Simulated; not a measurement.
# Compressing ZnNi

Level of theory: DFT PBEsol, scalar-relativistic, plane waves, PAW. (420 eV cutoff, 14×14×14 k-mesh, Gaussian smearing of 0.10 eV, no spin polarisation)

Starting point, cell and atoms relaxed:

```yaml
crystal:
  lattice:
    - [2.84164, 0.00000, 0.00000]
    - [0.00000, 2.84164, 0.00000]
    - [0.00000, 0.00000, 2.84164]
  atoms:
    - { symbol: Zn, position: [0.50000, 0.50000, 0.50000] }
    - { symbol: Ni, position: [0.00000, 0.00000, 0.00000] }
```

Cell and atoms are relaxed at each pressure within the symmetry of the start, at zero temperature, so transitions that lower the symmetry aren't seen. The k-mesh given is that at zero pressure and may differ at others. a, b and c are the lengths of the cell vectors above.

```csv
P (GPa),V (Å³/atom),V/V0,a (Å),b (Å),c (Å)
-2,11.61,1.012,2.853,2.853,2.853
0,11.47,1.000,2.842,2.842,2.842
2,11.34,0.989,2.831,2.831,2.831
5,11.16,0.973,2.816,2.816,2.816
10,10.90,0.950,2.793,2.793,2.793
20,10.46,0.911,2.755,2.755,2.755
40,9.79,0.853,2.695,2.695,2.695
```

Problem. What bulk modulus and pressure derivative fit these points?

Solution. A third-order Birch–Murnaghan fit gives B0 = 172 GPa and B0' = 4.8.

Run times: 7 of the runs behind this (inputs of 2 atoms) took 6.1 to 16 s of wall time each (median 12 s), on one thread of Arm Neoverse V2. Of these: PBEsol cell relaxation, 6.1 s. The hosts were shared, so the times are rough. The program was a development build.
